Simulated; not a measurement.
HfTe2, 3 atoms in the cell. It takes space group P-3m1 (No. 164, trigonal). Conventional cell: a = 3.992 Å, b = 3.992 Å, c = 7.032 Å, α = 90.00°, β = 90.00°, γ = 120.00°. Around Hf (site symmetry -3m) lie 6 Te at 2.89 Å. Around Te (site symmetry 3m) lie 3 Hf at 2.89 Å. The cell is a database's computed one.

* Program: an electronic-structure code
* Task: atomic charges
* Functional: BLYP
* Potentials or basis: all-electron LAPW, scalar-relativistic
* Cutoff: 226 eV (chosen from the basis error)
* Basis error allowed: 0.002 eV/atom
* Occupations: tetrahedron
* Spin: collinear spin, ferromagnetic start, moments held on the sites
* Starting moments: [0.5, 0.0, 0.0] μB
* Scf n extra bands: 16
* Moments locked: each atom's moment, at its start value

Potentials or basis: all-electron LAPW, scalar-relativistic.

Launch:

```bash
$ dft run input.yaml --threads 2 --pin off --max-ram 5120MiB --backend cpu --events-out ev --progress --plain --runs-dir out
```

Hardware: 2 threads of Intel(R) Xeon(R) 6975P-C (Granite Rapids) (shared host).

Task: How long does it take, and how much memory?

Result: Run time: 41 s on 2 threads of Intel(R) Xeon(R) 6975P-C (Granite Rapids), with other jobs on the host, peak memory 0.72 GiB. Counts: scf iterations 26, plane waves 725, k points 35, bands 58.
